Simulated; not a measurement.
# NiTe2: relaxation by PAW and LAPW

Aim: relax NiTe2 (cell and atoms relaxed from 1.08 times the given volume) with PAW and LAPW. Both runs start alike, so that frozen cores can be judged against all electrons.

The COD entry's cell or inner coordinates are ideal or old and differ from later refinements, so a difference from it is no clean test against experiment.

Program: an electronic-structure code. Level of theory: DFT PBE, scalar-relativistic. These are calculated values, not measurements.

### Step 1. The structure to begin with

Symmetry: P-3m1, No. 164, trigonal system. The conventional cell has a = 3.961 Å, b = 3.961 Å, c = 5.435 Å, α = 90.00°, β = 90.00°, γ = 120.00°. Ni (site symmetry -3m) is surrounded by 6 Te at 2.66 Å. Around Te (site symmetry 3m) lie 3 Ni at 2.66 Å.

Coordinates:

```
CELL_PARAMETERS angstrom
3.96133 0.00000 0.00000
-1.98067 3.43061 0.00000
0.00000 0.00000 5.43465
ATOMIC_POSITIONS crystal
Ni 0.00000 0.00000 0.00000
Te 0.33333 0.66667 0.25000
Te 0.66667 0.33333 0.75000
```

Atoms are numbered in the order of the input: Ni1, Te2, Te3.

### Step 2. Frozen-core PAW

The input, input.yaml:

```yaml
crystal:
  lattice:
    - [3.9613302781, 0.0, 0.0]
    - [-1.980665139, 3.4306126536, 0.0]
    - [0.0, 0.0, 5.4346455537]
  atoms:
    - { symbol: Ni, position: [0.0, 0.0, 0.0], spin: 1.5 }
    - { symbol: Te, position: [0.3333333333, 0.6666666667, 0.25] }
    - { symbol: Te, position: [0.6666666667, 0.3333333333, 0.75] }
magnetization:
  spin_polarized: true
kpoints:
  mp_grid: { grid: [10, 10, 6] }
scf:
  occupations: { method: fermi_dirac, width: 0.05 }
hamiltonian:
  xc: pbe
  pseudopotentials: { kind: paw }
output:
  forces: true
  stress: true
  efg: { contact_densities: true }
relax:
  f_tol: 0.005
  max_steps: 80
  cell: {}
```

On the command line:

```
> dft run input.yaml --threads 1 --pin off --max-ram 6144MiB --backend cpu --events-out ev --progress --plain --runs-dir out
```

Output, shortened:

```text
Te: output.efg is read without spin–orbit coupling, which moves field gradients at and beside such atoms by some per cent and up to a factor of two; PAW files take it under magnetization.noncollinear and magnetization.spin_orbit
[...]
Pseudopotentials: kind: paw
Pseudopotential: Ni, paw, valence charge 18, recommended cutoff 420 eV (normal)
Pseudopotential: Te, paw, valence charge 16, recommended cutoff 420 eV (normal)
Functional definition: PBE
[...]
Crystal: 3 atoms, lattice volume = 73.856 Å³
Basis set: ecut = 420 eV, 1471 PW (Γ), exchange–correlation on 54×54×80 points (8 copies of the dense FFT grid, shifted against one another)
Bands: 31, of which v1, the nominal top of the filled ones, is band 25 counted from 1 (24 counted from 0)
Symmetry: 12 space group operations
Space group: P-3m1 (ITA 164), of the structure as read, at distance tolerance 4.2e-5 Å
Magnetic group: BNS 164.85 (UNI 1315), of the structure as read, at distance tolerance 4.2e-5 Å
k-points: 72 of 600
[...]
Starting moments: Σ|m| = 1.5 μB on 1 of 3 sites
[...]
SCF iter   1: F=—  HF=-19798.193035 eV  |F-HF|=—  |Δ(HF+E_count)|=         —  Δρ=4.97e-2 (↑1.96e-2 ↓4.97e-2)  dr2=1.52e0  dr2_m=6.71e-1  M=0.587 μB ∫|m|=1.067 μB  β_m=0.30  ethr=3.00e-3  ⟨swp⟩=1.0  Hψ=24288  notcnv=0
[...]
spin=Collinear: Kerker preconditioning applied to the charge; magnetization (m = ρ↑ − ρ↓) channel mixes plain (no charge-response kernel on spin).
[...]
WARN: the starting moments were not kept: the SCF closed with an absolute magnetisation of 4.8e-6 μB, where they sum to 1.5 μB in size (1 site). That is at most 0.1 of that sum. Measured as dr2_m measures the in/out step, that magnetisation stands 4.9e-12 eV from none, at or under the [...]
relax step   1: F+E_penalty+E_count = -19800.22619301 eV  Δ(F+E_penalty+E_count) = +0.000e0 eV  max|allowed force component| = 5.112e-1 eV/Å  Δτ_max = 0.0000 Å  P = -4.324 GPa  Ω = 73.856 Å³  (16 SCF iters, dr2 threshold 1.00e-7 eV, accepted)
[...]
relax step   2: F+E_penalty+E_count = -19800.24038059 eV  Δ(F+E_penalty+E_count) = -1.419e-2 eV  max|allowed force component| = 7.513e-1 eV/Å  Δτ_max = 0.0847 Å  P = +3.719 GPa  Ω = 68.458 Å³  energy of the carried Pulay correction = +1.101e-3 eV  (11 SCF iters, dr2 threshold 3.00e-7 eV, accepted)
[...]
spin=Collinear: Kerker preconditioning applied to the charge; magnetization (m = ρ↑ − ρ↓) channel mixes plain (no charge-response kernel on spin).
[...]
SCF iter   7: F=—  HF=-19800.292872 eV  |F-HF|=—  |Δ(HF+E_count)|=   8.01e-6  Δρ=2.43e-5 (↑2.43e-5 ↓2.43e-5)  dr2=1.46e-6  dr2_m=1.61e-10  M=0.000 μB ∫|m|=0.000 μB  β_m=0.94  ethr=1.77e-8  ⟨swp⟩=2.0  Hψ=7676  notcnv=0
```

### Step 3. The output, continued: cell and atoms relaxed from 1.08 times the given volume

Output, continued, shortened:

```text
SCF iter   8: F=—  HF=-19800.292876 eV  |F-HF|=—  |Δ(HF+E_count)|=   3.76e-6  Δρ=2.66e-5 (↑2.66e-5 ↓2.66e-5)  dr2=1.75e-6  dr2_m=8.67e-13  M=0.000 μB ∫|m|=0.000 μB  β_m=0.97  ethr=2.92e-9  ⟨swp⟩=2.0  Hψ=5706  notcnv=0
[...]
relax step   3: F+E_penalty+E_count = -19800.29287690 eV  Δ(F+E_penalty+E_count) = -5.250e-2 eV  max|allowed force component| = 1.578e-1 eV/Å  Δτ_max = 0.0926 Å  P = +0.101 GPa  Ω = 68.809 Å³  energy of the carried Pulay correction = +1.027e-3 eV  (10 SCF iters, dr2 threshold 3.00e-7 eV, accepted)
[...]
relax step   5: F+E_penalty+E_count = -19800.29781321 eV  Δ(F+E_penalty+E_count) = -6.355e-5 eV  max|allowed force component| = 4.069e-3 eV/Å  Δτ_max = 0.0026 Å  P = -0.015 GPa  Ω = 69.815 Å³  energy of the carried Pulay correction = +8.166e-4 eV  (8 SCF iters, dr2 threshold 1.28e-8 eV, accepted)
[...]
  atom   3  Te V_zz =    +9.084044   η = 0.0000   by run symmetry: allowed
            electrostatic potential = -8650.275193 V   contact ρ = 1468758.457072 e/Å³   contact ρ_s (e/Å³): all electrons +0.000001, valence +0.000000
--- Relaxed structure (5 steps of the walk, 5 accepted, 1 SCFs on fresh bases) ---
  F+E_penalty+E_count = -19800.29690261 eV   max|allowed force component| = 4.138e-3 eV/Å   (the final SCF, on the basis selected at the relaxed cell)
  cell:  # Å, volume = 69.8153 Å³
    - [3.8904404014880116, -2.8350901230892486e-11, -8.320800600698207e-18]
    - [-1.9452202007194532, 3.369220219612124, 1.3124817067448284e-17]
    - [-1.1415509137800968e-17, 1.4201086699159625e-17, 5.326257572333057]
  atoms:
    - { symbol: Ni, position: [-3.4427891497628133e-34, -1.4970542301561572e-34, 5.670080745048125e-34] }
    - { symbol: Te, position: [0.33333333333333326, 0.6666666666666664, 0.24560562506165523] }
    - { symbol: Te, position: [0.6666666666666665, 0.33333333333333326, 0.7543943749383446] }
```

Run time: 2 min. Hardware: 1 thread, shared host.

The steps of the relaxation:

```tsv
step	energy from step 1 (eV/cell)	largest force component (eV/Å)	pressure (GPa)	volume (Å³)
1	0.0000	0.5112	-4.32	73.86
2	-0.0142	0.7513	3.72	68.46
3	-0.0667	0.1578	0.10	68.81
4	-0.0716	0.0115	0.00	69.71
5	-0.0716	0.0041	-0.01	69.82
6	-0.0707	0.0041	-0.01	69.82
```

Step 1 is the start. Step 6 repeats the geometry before on a plane-wave basis chosen anew for that cell, so the energy can jump there without any move; the table keeps such jumps.

| input's cell | before | after | change |
| --- | --- | --- | --- |
| a (Å) | 3.961 | 3.890 | -1.8 % |
| b (Å) | 3.961 | 3.890 | -1.8 % |
| c (Å) | 5.435 | 5.326 | -2.0 % |
| volume (Å³/atom) | 24.62 | 23.27 | -5.5 % |

The largest move, 0.02 Å, apart from the change of the cell, is shared by several atoms, Te2 among them.

### Step 4. All-electron LAPW

Changes to input.yaml since step 2:

```diff
@@ -17,3 +17,3 @@
   xc: pbe
-  pseudopotentials: { kind: paw }
+  pseudopotentials: { kind: all_electron, lapw: { basis_error: 0.001 } }
 output:
@@ -21,3 +21,2 @@
   stress: true
-  efg: { contact_densities: true }
 relax:
```

On the command line:

```
> dft run input.yaml --threads 1 --pin off --max-ram 6144MiB --backend cpu --events-out ev --progress --plain --runs-dir out
```

Output, shortened:

```text
[...]
LAPW: plane waves up to 8.810 Å⁻¹, error target 1.0e-3 eV per atom; small_component_spin mean_spin; Ni in spheres of 1.270 Å, 18 of its electrons in bands, Dirac shells []; Te in spheres of 1.310 Å, 24 of its electrons in bands, Dirac shells []
[...]
Pseudopotentials: kind: all_electron
Pseudopotential: Ni, LAPW, valence charge 18, Koelling and Harmon's equation, gaussian nucleus
Pseudopotential: Te, LAPW, valence charge 24, Koelling and Harmon's equation, gaussian nucleus
Functional definition: PBE
[...]
Crystal: 3 atoms, lattice volume = 73.856 Å³
Basis set: ecut = 295.72659744187365 eV, 891 PW (Γ), exchange–correlation at level 2
Bands: 41, of which v1, the nominal top of the filled ones, is band 33 counted from 1 (32 counted from 0)
Symmetry: 12 space group operations
Space group: P-3m1 (ITA 164), of the structure as read, at distance tolerance 4.2e-5 Å
Magnetic group: BNS 164.85 (UNI 1315), of the structure as read, at distance tolerance 4.2e-5 Å
k-points: 72 of 600
[...]
spin=Collinear: Kerker preconditioning applied to the charge; magnetization (m = ρ↑ − ρ↓) channel mixes plain (no charge-response kernel on spin).
[...]
the basis was enlarged: its passes take 853.8 KiB over the memory plan, 2 of 2 planned eigensolver slots
[...]
WARN: the starting moments were not kept: the SCF closed with an absolute magnetisation of 2.7e-6 μB, where they sum to 1.5 μB in size (1 site). That is at most 0.1 of that sum. Measured as dr2_m measures the in/out step, that magnetisation stands 9.3e-13 eV from none, at or under the [...]
relax step   1: F+E_penalty+E_count = -411152.18215103 eV  Δ(F+E_penalty+E_count) = +0.000e0 eV  max|allowed force component| = 5.128e-1 eV/Å  Δτ_max = 0.0000 Å  P = -4.322 GPa  Ω = 73.856 Å³  (16 SCF iters, accepted)
[...]
relax step   2: F+E_penalty+E_count = -411152.19453421 eV  Δ(F+E_penalty+E_count) = -1.238e-2 eV  max|allowed force component| = 7.571e-1 eV/Å  Δτ_max = 0.0860 Å  P = +3.723 GPa  Ω = 68.496 Å³  (11 SCF iters, accepted)
[...]
SCF iter   4: F=—  HF=-411152.247792 eV  |F-HF|=—  |Δ(HF+E_count)|=   5.93e-5  Δρ=6.13e-5 (↑6.13e-5 ↓6.13e-5)  dr2=9.56e-6  dr2_m=4.38e-15  M=-0.000 μB ∫|m|=0.000 μB  β_m=0.54  ethr=1.46e-8  ⟨swp⟩=2.0  Hψ=28183  notcnv=0
```

### Step 5. The output, continued: cell and atoms relaxed from 1.08 times the given volume, LAPW in place of PAW files

Output, continued, shortened:

```text
SCF iter   5: F=—  HF=-411152.247813 eV  |F-HF|=—  |Δ(HF+E_count)|=   2.05e-5  Δρ=1.48e-5 (↑1.48e-5 ↓1.48e-5)  dr2=8.01e-7  dr2_m=9.23e-16  M=-0.000 μB ∫|m|=0.000 μB  β_m=0.51  ethr=1.45e-8  ⟨swp⟩=3.0  Hψ=16921  notcnv=0
[...]
relax step   3: F+E_penalty+E_count = -411152.24781525 eV  Δ(F+E_penalty+E_count) = -5.328e-2 eV  max|allowed force component| = 1.570e-1 eV/Å  Δτ_max = 0.0934 Å  P = +0.101 GPa  Ω = 68.830 Å³  (10 SCF iters, accepted)
[...]
relax step   5: F+E_penalty+E_count = -411152.25295156 eV  Δ(F+E_penalty+E_count) = -9.561e-5 eV  max|allowed force component| = 4.316e-3 eV/Å  Δτ_max = 0.0029 Å  P = -0.016 GPa  Ω = 69.839 Å³  (7 SCF iters, accepted)
[...]
  atom   3  Te     0.00000000     0.00000000     0.00430900
[...]
--- Stress (GPa, compression-positive) ---
       -0.029790      -0.000000      -0.000000
       -0.000000      -0.029790       0.000000
       -0.000000       0.000000       0.012661
  P = ⅓ Tr σ = -0.0156 GPa (-0.156 kbar)
--- Relaxed structure (5 steps of the walk, 5 accepted, 1 SCFs on fresh bases) ---
  F+E_penalty+E_count = -411152.25295460 eV   max|allowed force component| = 4.309e-3 eV/Å   (the final SCF, on the basis selected at the relaxed cell)
  cell:  # Å, volume = 69.8395 Å³
    - [3.8906315859882685, -2.8352294727616046e-11, -8.256553000533987e-18]
    - [-1.9453157929695803, 3.369385790246157, 1.3023476098033983e-17]
    - [-1.1327366289299735e-17, 1.4091435502847063e-17, 5.327583122056315]
  atoms:
    - { symbol: Ni, position: [-3.126068790113477e-35, -6.783526980266451e-34, 5.670080745048125e-34] }
    - { symbol: Te, position: [0.3333333333333333, 0.6666666666666666, 0.24549884152796028] }
    - { symbol: Te, position: [0.6666666666666666, 0.3333333333333333, 0.7545011584720397] }
```

Wall time 9.3 min (1 thread, shared host).

Relaxation path:

```tsv
step	energy from step 1 (eV/cell)	largest force component (eV/Å)	pressure (GPa)	volume (Å³)
1	0.0000	0.5128	-4.32	73.86
2	-0.0124	0.7571	3.72	68.50
3	-0.0657	0.1570	0.10	68.83
4	-0.0707	0.0131	0.00	69.73
5	-0.0708	0.0043	-0.02	69.84
6	-0.0708	0.0043	-0.02	69.84
```

Step 1 is the start. Step 6 repeats the geometry before on a plane-wave basis chosen anew for that cell, so the energy can jump there without any move; the table keeps such jumps.

| input's cell | before | after | change |
| --- | --- | --- | --- |
| a (Å) | 3.961 | 3.891 | -1.8 % |
| b (Å) | 3.961 | 3.891 | -1.8 % |
| c (Å) | 5.435 | 5.328 | -2.0 % |
| volume (Å³/atom) | 24.62 | 23.28 | -5.4 % |

The largest move, 0.02 Å, apart from the change of the cell, is shared by several atoms, Te2 among them.

### Step 6. Summary of results

| quantity | value |
| --- | --- |
| PAW: cell | a = 3.890 Å, b = 3.890 Å, c = 5.326 Å, α = 90.00°, β = 90.00°, γ = 120.00° |
| PAW: volume | 23.272 Å³/atom |
| PAW: energy gained | 23.9 meV/atom |
| PAW: accepted moves | 4 |
| PAW: space group | P-3m1 → P-3m1 |
| LAPW: cell | a = 3.891 Å, b = 3.891 Å, c = 5.328 Å, α = 90.00°, β = 90.00°, γ = 120.00° |
| LAPW: volume | 23.280 Å³/atom |
| LAPW: energy gained | 23.6 meV/atom |
| LAPW: accepted moves | 4 |
| LAPW: space group | P-3m1 → P-3m1 |

**Reading.** By PAW the volume changes by -5.5 % in 4 moves, and the energy falls by 23.9 meV/atom. PAW's final volume lies -0.03 % from LAPW's, and its energy gain differs from LAPW's by +0.3 meV/atom. LAPW took about 5 times as long as PAW (9.3 min against 2 min, on a shared host and with the outputs that each input asks for).
